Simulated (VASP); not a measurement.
# GaP (P6_3mc) in VASP: a series of runs

One crystal, GaP, is run at these levels: PBEsol; tasks: single point, relaxation of cell and atoms.

Everything below comes from runs of VASP 6.6.1. Logs are shortened: lines on timing, memory, paths and dates and some standing lists are left out, and cuts for length are marked.

### 1 The structure

Symmetry: P6_3mc, No. 186, hexagonal system. Conventional cell: a = 3.881 Å, b = 3.881 Å, c = 6.394 Å, α = 90.00°, β = 90.00°, γ = 120.00°. Ga (site symmetry 3m) is surrounded by 4 P at 2.38 to 2.39 Å. P (site symmetry 3m) is surrounded by 4 Ga at 2.38 to 2.39 Å.

Measurements of this composition are mostly on another form, of space group No. 216.

### 2 Single point, PBEsol (relaxed again under DFT PBEsol, scalar-relativistic, plane waves, PAW)

INCAR

```
SYSTEM = GaP
  PREC = Accurate
  ENCUT = 520
  EDIFF = 1E-6
  ISMEAR = 0
  SIGMA = 0.02
  LREAL = .FALSE.
  LASPH = .TRUE.
  NELM = 100
  ALGO = Normal
  ISIF = 2
  LWAVE = .FALSE.
  LCHARG = .FALSE.
  GGA = PS
  NBANDS = 26
```

KPOINTS

```
Automatic mesh
0
G
  9 9 4
  0 0 0
```

POSCAR

```
GaP
1.0
    3.8331867026      0.0000000000      0.0000000000
   -1.9165933513      3.3196370619      0.0000000000
    0.0000000000      0.0000000000      6.3175618836
Ga P
2 2
Direct
    0.6666666667      0.3333333333      0.5000399101
    0.3333333333      0.6666666667      0.0000399101
    0.6666666667      0.3333333333      0.8739600899
    0.3333333333      0.6666666667      0.3739600899
```

Potentials or basis: VASP PAW PBE potentials, release 64 (Ga_d, P).

Command:

```console
cat potpaw_PBE.64/Ga_d/POTCAR potpaw_PBE.64/P/POTCAR > POTCAR
mpirun -np 1 vasp_std > vasp.out
```

OUTCAR:

```text
SYSTEM = GaP
   PREC = Accurate
   ENCUT = 520
   EDIFF = 1E-6
   ISMEAR = 0
   LREAL = .FALSE.
   LASPH = .TRUE.
   NELM = 100
   ISIF = 2
   GGA = PS

 ion  position               nearest neighbor table
   1  0.667  0.333  0.500-   4 2.35   4 2.35   4 2.35   3 2.36
   2  0.333  0.667  0.000-   3 2.35   3 2.35   3 2.35   4 2.36
   3  0.667  0.333  0.874-   2 2.35   2 2.35   2 2.35   1 2.36
   4  0.333  0.667  0.374-   1 2.35   1 2.35   1 2.35   2 2.36

  LATTYP: Found a hexagonal cell.
 ALAT       =     3.8331867026
 C/A-ratio  =     1.6481226650

  Lattice vectors:

 A1 = (   3.8331867026,   0.0000000000,   0.0000000000)
 A2 = (  -1.9165933513,   3.3196370619,   0.0000000000)
 A3 = (   0.0000000000,   0.0000000000,   6.3175618836)

Analysis of symmetry for initial positions (statically):
=====================================================================
 Subroutine PRICEL returns:
 Original cell was already a primitive cell.

 Routine SETGRP: Setting up the symmetry group for a
 hexagonal supercell.

 Subroutine GETGRP returns: Found 12 space group operations
 (whereof  6 operations were pure point group operations)
 out of a pool of 24 trial point group operations.

The static configuration has the point symmetry C_3v.
 The point group associated with its full space group is C_6v.

Analysis of symmetry for dynamics (positions and initial velocities):
=====================================================================
 Subroutine PRICEL returns:
 Original cell was already a primitive cell.

 Routine SETGRP: Setting up the symmetry group for a
 hexagonal supercell.

 Subroutine GETGRP returns: Found 12 space group operations
 (whereof  6 operations were pure point group operations)
 out of a pool of 24 trial point group operations.

The dynamic configuration has the point symmetry C_3v.
 The point group associated with its full space group is C_6v.

 Subroutine INISYM returns: Found 12 space group operations
 (whereof  6 operations are pure point group operations),
 and found     1 'primitive' translations

----------------------------------------------------------------------------------------

                                     Primitive cell

  volume of cell :      80.3896

  direct lattice vectors                    reciprocal lattice vectors
     3.833186703  0.000000000  0.000000000     0.260879544  0.150618875  0.000000000
    -1.916593351  3.319637062  0.000000000     0.000000000  0.301237750  0.000000000
     0.000000000  0.000000000  6.317561884     0.000000000  0.000000000  0.158288912

  length of vectors
     3.833186703  3.833186703  6.317561884     0.301237750  0.301237750  0.158288912

  position of ions in fractional coordinates (direct lattice)
     0.666666667  0.333333333  0.500039910
     0.333333333  0.666666667  0.000039910
     0.666666667  0.333333333  0.873960090
     0.333333333  0.666666667  0.373960090

  ion indices of the primitive-cell ions
   primitive index   ion index
                 1           1
                 2           2
                 3           3
                 4           4

----------------------------------------------------------------------------------------

 KPOINTS: Automatic mesh

Automatic generation of k-mesh.
 Grid dimensions read from file:
 generate k-points for:    9    9    4

 Generating k-lattice:

  Cartesian coordinates                     Fractional coordinates (reciprocal lattice)
     0.028986616  0.016735431  0.000000000     0.111111111 -0.000000000  0.000000000
     0.000000000  0.033470861  0.000000000     0.000000000  0.111111111  0.000000000
     0.000000000  0.000000000  0.039572228     0.000000000  0.000000000  0.250000000

  Length of vectors
     0.033470861  0.033470861  0.039572228

  Shift w.r.t. Gamma in fractional coordinates (k-lattice)
     0.000000000  0.000000000  0.000000000

 Subroutine IBZKPT returns following result:
 ===========================================

 Found     36 irreducible k-points:

 Following reciprocal coordinates:
            Coordinates               Weight
  0.000000  0.000000  0.000000      1.000000
  0.111111  0.000000  0.000000      6.000000
  0.222222  0.000000  0.000000      6.000000
  0.333333 -0.000000  0.000000      6.000000
  0.444444  0.000000  0.000000      6.000000
  0.111111  0.111111  0.000000      6.000000
[... 16 lines left out ...]
  0.333333  0.222222  0.250000     24.000000
  0.333333  0.333333  0.250000      4.000000
 [... further k-points ...]
   k-points           NKPTS =     36   k-points in BZ     NKDIM =     36   number of bands    NBANDS=     26
   number of dos      NEDOS =    301   number of ions     NIONS =      4
   total plane-waves  NPLWV =  43200
   dimension x,y,z NGX =    30 NGY =   30 NGZ =   48
   dimension x,y,z NGXF=    60 NGYF=   60 NGZF=   96
   ions per type =               2   2
   NGX,Y,Z   is equivalent  to a cutoff of  13.01, 13.01, 12.63 a.u.
   NGXF,Y,Z  is equivalent  to a cutoff of  26.02, 26.02, 25.26 a.u.
 SYSTEM =  GaP
   PREC   = accura    normal or accurate (medium, high low for compatibility)
   ISTART =      0    job   : 0-new  1-cont  2-samecut
   ICHARG =      2    charge: 1-file 2-atom 10-const
   ISPIN  =      1    spin polarized calculation?
   LNONCOLLINEAR =      F non collinear calculations
   LSORBIT =      F    spin-orbit coupling
   LASPH  =      T    aspherical Exc in radial PAW
   ENCUT  =  520.0 eV  38.22 Ry    6.18 a.u.   7.13  7.13 11.75*2*pi/ulx,y,z
   NELM   =    100;   NELMIN=  2; NELMDL= -5     # of ELM steps
   EDIFF  = 0.1E-05   stopping-criterion for ELM
   LREAL  =      F    real-space projection
   EDIFFG = 0.1E-04   stopping-criterion for IOM
   NSW    =      0    number of steps for IOM
   IBRION =     -1    ionic relax: 0-MD 1-quasi-New 2-CG
   NFREE  =      0    steps in history (QN), initial steepest desc. (CG)
   ISIF   =      2    stress and relaxation
   ISYM   =      2    0-nonsym 1-usesym 2-fastsym
   POTIM  = 0.5000    time-step for ionic-motion
   TEBEG  =    0.0;   TEEND  =   0.0 temperature during run
   PSTRESS=    0.0 pullay stress
   NELECT =      36.0000    total number of electrons
   NUPDOWN=      -1.0000    fix difference up-down
   EMIN   =  10.00;   EMAX   =-10.00  energy-range for DOS
   EFERMI =   0.00;   METHOD = LEGACY
   ISMEAR =     0;   SIGMA  =   0.02  broadening in eV -4-tet -1-fermi 0-gaus
   EFERMI_NEDOS =   21; number of points for ismear=-14 and -15
   IALGO  =     38    algorithm
   IMIX   =      4    mixing-type and parameters
     AMIX     =   0.40;   BMIX     =  1.00
     AMIX_MAG =   1.60;   BMIX_MAG =  1.00
  volume/ion in A,a.u.               =      20.10       135.62
  Fermi-wavevector in a.u.,A,eV,Ry     =   1.252494  2.366870 21.344018  1.568741
  Thomas-Fermi vector in A             =   2.386392
   LORBIT       =      0    0 simple, 1 ext, 2 COOP (PROOUT), +10 PAW based schemes
   GGA     = PS    functional components
   LHFCALC =     F    Hartree Fock is set to
   AEXX    =    0.0000 exact exchange contribution
   IVDW    =     0    specifies the selected vdW correction
   LEPSILON=     F    determine dielectric tensor
   LRPA    =     F    only Hartree local field effects (RPA)
 non-spin polarized calculation
 Gauss-broadening in eV      SIGMA  =   0.02
  energy-cutoff  :      520.00
  volume of cell :       80.39
 maximum number of plane-waves:      2208
 NGX is ok and might be reduce to    30
   NGX = 15   NGY = 15   NGZ = 23

 number of electron      35.9999983 magnetization

 Free energy of the ion-electron system (eV)
  ---------------------------------------------------
  ext. energy  EPLUGINS =         0.00000000
  ---------------------------------------------------
  free energy    TOTEN  =       -19.81333200 eV

  energy without entropy =      -19.81333200  energy(sigma->0) =      -19.81333200

 E-fermi :   4.8660     XC(G=0): -10.0478

 val. band max:        4.7420863889   @ k =   0.0000   0.0000   0.0000
 cond. band min:       6.0332591855   @ k =   0.0000   0.0000   0.0000
 fundamental gap:      1.2911727966
 Fermi energy:         4.8660301380

 k-point     1 :       0.0000    0.0000    0.0000
  band No.  band energies     occupation
      1     -10.0016      2.00000
      2      -9.9160      2.00000
      3      -9.9111      2.00000
      4      -9.9111      2.00000
      5      -9.8963      2.00000
      6      -9.8963      2.00000
[... 18 lines left out ...]
     25      10.2181      0.00000
     26      12.6066      0.00000

 k-point     2 :       0.1111    0.0000    0.0000
  band No.  band energies     occupation
      1     -10.0051      2.00000
      2      -9.9241      2.00000
      3      -9.9117      2.00000
      4      -9.9071      2.00000
      5      -9.8917      2.00000
      6      -9.8913      2.00000
[... 18 lines left out ...]
     25      10.7158      0.00000
     26      11.6641      0.00000

 k-point     3 :       0.2222    0.0000    0.0000
  band No.  band energies     occupation
      1     -10.0147      2.00000
      2      -9.9528      2.00000
      3      -9.9031      2.00000
      4      -9.8984      2.00000
      5      -9.8791      2.00000
      6      -9.8789      2.00000
[... 18 lines left out ...]
     25      11.4676      0.00000
     26      11.9572      0.00000

 k-point     4 :       0.3333   -0.0000    0.0000
  band No.  band energies     occupation
      1     -10.0260      2.00000
      2      -9.9828      2.00000
      3      -9.8946      2.00000
      4      -9.8911      2.00000
      5      -9.8658      2.00000
      6      -9.8644      2.00000
[... 18 lines left out ...]
     25      12.1706      0.00000
     26      13.3113      0.00000

 k-point     5 :       0.4444    0.0000    0.0000
  band No.  band energies     occupation
      1     -10.0330      2.00000
      2     -10.0016      2.00000
      3      -9.8896      2.00000
      4      -9.8881      2.00000
      5      -9.8579      2.00000
      6      -9.8546      2.00000
[... 18 lines left out ...]
     25      12.6946      0.00000
     26      14.1523      0.00000

 k-point     6 :       0.1111    0.1111    0.0000
  band No.  band energies     occupation
      1     -10.0113      2.00000
      2      -9.9441      2.00000
      3      -9.9052      2.00000
      4      -9.9013      2.00000
      5      -9.8837      2.00000
      6      -9.8826      2.00000
[... 427 lines left out ...]
 k-point    21 :       0.4444    0.1111    0.2500
  band No.  band energies     occupation
      1     -10.0257      2.00000
      2     -10.0075      2.00000
      3      -9.8858      2.00000
      4      -9.8832      2.00000
      5      -9.8654      2.00000
      6      -9.8609      2.00000
[... 18 lines left out ...]
     25      13.1225      0.00000
     26      14.0645      0.00000

 k-point    22 :       0.2222    0.2222    0.2500
  band No.  band energies     occupation
      1     -10.0184      2.00000
      2      -9.9955      2.00000
      3      -9.8897      2.00000
      4      -9.8846      2.00000
      5      -9.8687      2.00000
      6      -9.8673      2.00000
[... 18 lines left out ...]
     25      11.2478      0.00000
     26      12.6700      0.00000

 k-point    23 :       0.3333    0.2222    0.2500
  band No.  band energies     occupation
      1     -10.0198      2.00000
      2     -10.0071      2.00000
      3      -9.8891      2.00000
      4      -9.8771      2.00000
      5      -9.8668      2.00000
      6      -9.8636      2.00000
[... 18 lines left out ...]
     25      12.4733      0.00000
     26      12.8177      0.00000

 k-point    24 :       0.3333    0.3333    0.2500
  band No.  band energies     occupation
      1     -10.0138      2.00000
      2     -10.0138      2.00000
      3      -9.8905      2.00000
      4      -9.8686      2.00000
      5      -9.8686      2.00000
      6      -9.8656      2.00000
[... 18 lines left out ...]
     25      12.8878      0.00000
     26      13.1045      0.00000

 [... further k-points ...]

------------------------ aborting loop because EDIFF is reached ----------------------------------------

  FORCE on cell =-STRESS in cart. coord.  units (eV):
  Direction    XX          YY          ZZ          XY          YZ          ZX
  --------------------------------------------------------------------------------------
  -------------------------------------------------------------------------------------
  Total       -0.0525399     -0.0525399     -0.0443579      0.0000000      0.0000000      0.0000000
  in kB       -1.0471270     -1.0471270     -0.8840604      0.0000000      0.0000000      0.0000000
  external PRESSURE =      -0.9927715 kB  Pullay stress =       0.0000000 kB

 VOLUME and BASIS-vectors are now :
 -----------------------------------------------------------------------------
  energy-cutoff  :      520.00
  volume of cell :       80.39
      direct lattice vectors                 reciprocal lattice vectors
     3.833186703  0.000000000  0.000000000     0.260879544  0.150618875  0.000000000
    -1.916593351  3.319637062  0.000000000     0.000000000  0.301237750  0.000000000
     0.000000000  0.000000000  6.317561884     0.000000000  0.000000000  0.158288912

 POSITION                                       TOTAL-FORCE (eV/Angst)
 -----------------------------------------------------------------------------------
      1.91659      1.10655      3.15903         0.000000      0.000000     -0.000622
     -0.00000      2.21309      0.00025        -0.000000     -0.000000     -0.000622
      1.91659      1.10655      5.52130        -0.000000     -0.000000      0.000622
     -0.00000      2.21309      2.36252        -0.000000      0.000000      0.000622
 -----------------------------------------------------------------------------------
    total drift:                               -0.000000     -0.000000     -0.000746

  FREE ENERGIE OF THE ION-ELECTRON SYSTEM (eV)
  ---------------------------------------------------
  free  energy   TOTEN  =       -19.8133319966 eV

  energy  without entropy=      -19.8133319966  energy(sigma->0) =      -19.81333200
```

It took 54 s on 1 thread of Intel Xeon Platinum 8375C at 2.90GHz (Ice Lake), shared host; peak memory 0.22 GiB.

Results:

```yaml
Free_energy: -19.8133 eV
Pressure: -0.1 GPa
Band_gap_on_the_k_mesh: 1.29 eV, direct
```

Levels at points of the mesh, in eV from the valence-band top:
```
           k point  band 16  band 17  band 18  band 19  band 20  band 21
(0.00, 0.00, 0.00)    -0.19     0.00     0.00     1.29     1.82     3.58
(0.00, 0.00, 0.50)    -0.72    -0.72    -0.72     2.08     2.08     4.35
```

Caveat: the PAW data sets were made with another functional, which shifts forces and pressure a little; an odd mesh through Γ misses points on the zone boundary, where band edges often lie.

(Continued in part 2 of 2.)
